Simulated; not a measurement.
# CuCl2 (P4/mmm): single point with PBEsol

Aim: the single point of CuCl2 with PBEsol.

Program: an electronic-structure code. These are calculated values, not measurements. Logs are shortened: lines on timing, memory, paths and dates and some standing lists are left out, and cuts for length are marked.

## Step 1: The crystal as given

The structure is tetragonal, space group P4/mmm (No. 123). Conventional cell: a = 4.521 Å, b = 4.521 Å, c = 4.318 Å, α = 90.00°, β = 90.00°, γ = 90.00°. Cu (site symmetry 4/mmm) is surrounded by 4 Cl at 2.26 Å. Cl (site symmetry mmm) has 2 Cu at 2.26 Å as nearest neighbours.

Measurements of this composition are mostly on another form, of space group No. 12.

## Step 2: Single point, PBEsol

Contents of input.yaml:

```yaml
crystal:
  lattice:
    - [4.520648, 0.0, 0.0]
    - [0.0, 4.520648, 0.0]
    - [0.0, 0.0, 4.317712]
  atoms:
    - { symbol: Cu, position: [0.0, 0.0, 0.0] }
    - { symbol: Cl, position: [0.0, 0.5, 0.0] }
    - { symbol: Cl, position: [0.5, 0.0, 0.0] }
kpoints:
  mp_grid: { grid: [4, 4, 4] }
scf:
  occupations: { method: fermi_dirac, width: 0.03 }
hamiltonian:
  xc: pbesol
  pseudopotentials: { kind: all_electron, lapw: { basis_error: 0.002 } }
output:
  forces: true
  stress: true
  eigenvalues: true
```

Potentials or basis: all-electron LAPW, scalar-relativistic.

Command:

```console
dft run input.yaml --threads 2 --pin off --max-ram 8192MiB --backend cpu --events-out ev --progress --plain --runs-dir out
```

The program printed:

```text
Warning: RAYON_NUM_THREADS=2 ignored (pool sized by the plan → 2); use --threads N
LAPW: plane waves up to 8.638 Å⁻¹, error target 2.0e-3 eV per atom; small_component_spin mean_spin; Cl in spheres of 1.005 Å, 15 of its electrons in bands, Dirac shells []; Cu in spheres of 1.256 Å, 19 of its electrons in bands, Dirac shells [] (how accurate: hamiltonian.pseudopotentials.lapw.basis_error, Limitations)
Engine: dft, aarch64-unknown-linux-gnu
Pseudopotentials: kind: all_electron
Pseudopotential: Cu, LAPW, valence charge 19, lapw/all_electron/scalar/gaussian/Cu, Koelling and Harmon's equation, gaussian nucleus
Pseudopotential: Cl, LAPW, valence charge 15, lapw/all_electron/scalar/gaussian/Cl, Koelling and Harmon's equation, gaussian nucleus
Functional definition: PBEsol
  exchange = pbesol_x
  correlation = pbesol_c
Crystal: 3 atoms, lattice volume = 88.238 Å³
Basis set: ecut = 284.27262325734756 eV, 971 PW (Γ), exchange–correlation at level 2
Bands: 30, of which v1, the nominal top of the filled ones, is band 25 counted from 1 (24 counted from 0)
Symmetry: 16 space group operations
Space group: P4/mmm (ITA 123), of the structure as read, at distance tolerance 4.5e-5 Å
k-points: 18 of 64
Non-local potential: Cu, projectors of the file, none
Non-local potential: Cl, projectors of the file, none
Initial density: superposition of atomic densities (chi_scale 0.1, normalization cell, long waves kept (reshape's long-wave potential 0.03 eV rms))
Initial wavefunctions: plane waves of lowest kinetic energy (no species holds an atomic orbital)
Functional: x = pbesol(κ = 0.804, μ = 0.12345679012345678), c = pbesol(β = 0.046)
iter 1 solved again at ethr=7.70e-3 eV; its pass at ethr=1.00e-1 eV (dr2=3.77e0 eV) is discarded
SCF iter   1: F=—  HF=-70079.765782 eV  |F-HF|=—  |Δ(HF+E_count)|=         —  Δρ=4.55e-2  dr2=3.77e0  ethr=7.70e-3  ⟨swp⟩=2.0  Hψ=3581  notcnv=0
preconditioner: auto → LDOS  [insulator: Δε(μ)=0.417 eV  Ē_g=10.765 eV  σ=0.030 eV  W_gap=0.71  n_scr=26 (ndim 8)  ℏωp=19.8 eV  f_vac=0.380  D(μ)=3.11/eV (n_scr^D=26)  ε∞_Penn≈4.4  β→1.0]
SCF iter   2: F=—  HF=-70078.113928 eV  |F-HF|=—  |Δ(HF+E_count)|=    1.65e0  Δρ=3.02e-2  dr2=1.39e0  ethr=7.70e-3  ⟨swp⟩=2.0  Hψ=1530  notcnv=0
SCF iter   3: F=—  HF=-70077.878686 eV  |F-HF|=—  |Δ(HF+E_count)|=   2.35e-1  Δρ=1.94e-2  dr2=5.09e-1  ethr=2.83e-3  ⟨swp⟩=2.8  Hψ=1548  notcnv=0
iter 4 solved again at ethr=4.01e-5 eV; its pass at ethr=1.04e-3 eV (dr2=1.97e-2 eV) is discarded
SCF iter   4: F=—  HF=-70077.386847 eV  |F-HF|=—  |Δ(HF+E_count)|=   4.92e-1  Δρ=5.48e-3  dr2=1.96e-2  ethr=4.01e-5  ⟨swp⟩=2.2  Hψ=2628  notcnv=0
SCF iter   5: F=—  HF=-70077.390848 eV  |F-HF|=—  |Δ(HF+E_count)|=         —  Δρ=1.20e-3  dr2=1.77e-3  ethr=4.00e-5  ⟨swp⟩=2.5  Hψ=1544  notcnv=0
the basis was enlarged: its passes take 259.4 KiB over the memory plan, 2 of 2 planned eigensolver slots
SCF iter   6: F=—  HF=-70077.391461 eV  |F-HF|=—  |Δ(HF+E_count)|=   6.13e-4  Δρ=8.07e-4  dr2=7.26e-4  ethr=3.62e-6  ⟨swp⟩=3.0  Hψ=1558  notcnv=0
SCF iter   7: F=—  HF=-70077.391281 eV  |F-HF|=—  |Δ(HF+E_count)|=   1.81e-4  Δρ=2.55e-4  dr2=1.07e-4  ethr=1.48e-6  ⟨swp⟩=2.0  Hψ=1436  notcnv=0
SCF iter   8: F=—  HF=-70077.391246 eV  |F-HF|=—  |Δ(HF+E_count)|=   3.50e-5  Δρ=2.78e-5  dr2=1.10e-6  ethr=2.18e-7  ⟨swp⟩=2.0  Hψ=1434  notcnv=0
SCF iter   9: F=—  HF=-70077.391245 eV  |F-HF|=—  |Δ(HF+E_count)|=   3.63e-7  Δρ=7.93e-6  dr2=9.78e-8  ethr=2.24e-9  ⟨swp⟩=2.0  Hψ=1434  notcnv=0
SCF iter  10: F=-70077.391245 eV  HF=-70077.391245 eV  |F-HF|=1.18e-9  |Δ(HF+E_count)|=   3.39e-8  Δρ=8.86e-7  dr2=7.58e-10  ethr=2.00e-10  ⟨swp⟩=2.0  Hψ=1434  notcnv=0
SCF 1 converged in 10 iterations: F = -70077.391245 eV  dr2 = 7.58e-10
SCF converged after 10 iterations
Free energy (F): -70077.391245 eV
Harris-Foulkes:  -70077.391245 eV  (|F-HF|=1.18e-9)
Internal energy: -70077.379397 eV  (E = F + TS)
E sigma→0 (E₀):  -70077.385321 eV
Entropy (-TS):   -0.011848 eV (-3.949 meV/atom)
Fermi energy:    1.559518 eV
--- Per-component energies (eV) ---
  E_band       = -3859.189260
  E_kinetic    = 70967.739890
  E_xc         = -3297.265985
  E_electrostatic = -137747.853302  (all electrons and nuclei)
  E_smearing   = -0.011848  (= −TS)
  E_closure    = 0.000000  (closes the sum)
  E_atoms      = -70068.325748  (free atoms, spherical and without spin; not in F)
  Σ components = -70077.391245   (vs F -70077.391245, Δ=0.00e0)
  Basis errors (estimates in eV, not in F): energy 1.0e-3 per atom: plane waves 9.4e-4 (5.9e-4 summed), levels above the bands 7.8e-136, relativity 4.9e-8, radial functions 7.8e-5, core shells 4.9e-10; eigenvalues (radial functions only) 6.6e-6; not estimated: angular momenta, meshes, grids; target (lapw.basis_error) 2.0e-3; muffin-tin radii Cl 1.005 Å, Cu 1.256 Å
--- Forces (eV/Å), atoms counted from 1 ---
  atom   1  Cu     0.00000000    -0.00000000     0.00000000
  atom   2  Cl     0.00000000    -0.00000000     0.00000000
  atom   3  Cl     0.00000000     0.00000000     0.00000000
  max |Σ_I F_I| component: 1.63e-30 eV/Å
--- Stress (GPa, compression-positive) ---
       -2.796011       0.000000       0.000000
        0.000000      -2.796011       0.000000
        0.000000       0.000000       0.090627
  P = ⅓ Tr σ = -1.8338 GPa (-18.338 kbar)
--- Band table (eV; the first three rows and the last of 18) ---
  k-point 0: bands = ["-243.3516", "-243.3516", "-182.7142", "-182.7142", "-182.4916", "-182.4916", "-182.4899", "-182.4899", "-110.2079", "-67.9265", "-67.9265", "-67.3889", "-13.3337", "-12.1875", "-2.6104", "-2.6104", "-0.9023", "-0.7099", "-0.6153", "-0.4719", "-0.4719", "-0.3428", "0.4723", "0.6136", "0.6136", "3.8867", "7.6056", "10.6234", "11.4473", "11.6317"]
  k-point 1: bands = ["-243.3516", "-243.3516", "-182.7142", "-182.7142", "-182.4916", "-182.4916", "-182.4899", "-182.4899", "-110.2079", "-67.9265", "-67.9265", "-67.3889", "-13.3136", "-12.1754", "-2.5821", "-2.5821", "-1.0932", "-0.9007", "-0.6138", "-0.4859", "-0.4859", "-0.2618", "0.3065", "0.6284", "0.6284", "4.2500", "8.0962", "10.0074", "11.3722", "11.3722"]
  k-point 2: bands = ["-243.3516", "-243.3516", "-182.7142", "-182.7142", "-182.4916", "-182.4916", "-182.4899", "-182.4899", "-110.2079", "-67.9265", "-67.9265", "-67.3889", "-13.2932", "-12.1632", "-2.5532", "-2.5532", "-1.3972", "-0.8992", "-0.6118", "-0.5005", "-0.5005", "-0.2215", "0.1488", "0.6434", "0.6434", "4.6543", "8.0726", "10.1172", "10.6825", "10.6825"]
  k-point 17: bands = ["-243.3516", "-243.3516", "-182.7142", "-182.7142", "-182.4916", "-182.4916", "-182.4899", "-182.4899", "-110.2079", "-67.9265", "-67.9265", "-67.3889", "-12.5612", "-12.5612", "-4.7627", "-3.1408", "-2.5668", "-1.4373", "-1.4373", "0.0236", "0.3390", "0.7446", "0.7446", "1.5482", "3.0667", "5.4530", "8.9668", "9.8796", "9.8796", "11.1759"]
```

It took 5.2 s on 2 threads of Arm Neoverse V2, shared host; peak memory 0.33 GiB.

Results:

| Quantity | Value |
| --- | --- |
| Free energy | -70077.3912 eV |
| Pressure | -1.8 GPa |
| Band gap on the k mesh | none (metal or under the smearing width) |

Stress tensor (GPa, compression positive):
```
-2.80  0.00  0.00
 0.00 -2.80  0.00
 0.00  0.00  0.09
```

Levels at points of the mesh, in eV from the Fermi level:
| k point | band 22 | band 23 | band 24 | band 25 | band 26 | band 27 |
| --- | --- | --- | --- | --- | --- | --- |
| (0.00, 0.00, 0.00) | -1.90 | -1.09 | -0.95 | -0.95 | 2.33 | 6.05 |
| (0.00, 0.00, -0.50) | -1.78 | -1.41 | -0.92 | -0.92 | 3.09 | 6.51 |
| (0.00, -0.50, 0.00) | -1.72 | -1.15 | -0.79 | -0.62 | 5.63 | 7.42 |
| (0.00, -0.50, -0.50) | -1.85 | -0.98 | -0.85 | -0.76 | 5.30 | 6.89 |
| (-0.50, -0.50, 0.00) | -0.60 | -0.60 | -0.03 | 1.50 | 6.33 | 7.44 |
| (-0.50, -0.50, -0.50) | -0.81 | -0.81 | -0.01 | 1.51 | 3.89 | 7.41 |

Caveat: the k mesh is coarse (spacing up to 0.36 Å⁻¹), so the values aren't converged; the k mesh is thin for a metal, which can move the energy by tens of meV per atom; this functional lacks dispersion, which binds the layers, so the pressure and a relaxed spacing across them are unreliable; an odd number of electrons without spin polarisation forces a metal; a magnetic or distorted state may lie lower; the run has no spin polarisation; semilocal functionals often make such compounds metallic where correlation or magnetic order opens a gap, which also shifts bond lengths.

## Step 3: For comparison

An earlier run on the cell as given: functional PBEsol; potentials or basis all-electron LAPW, scalar-relativistic; cutoff 308 eV (chosen from the basis error); basis error allowed 0.001 eV/atom; k mesh 6 × 6 × 6; occupations fermi-dirac, width 0.05 eV; no spin polarisation.

- Pressure: -1.6 GPa
- Band gap on the k mesh: none (metal or under the smearing width)
- Loewdin charges: Cu +0.89; Cl -0.37 e
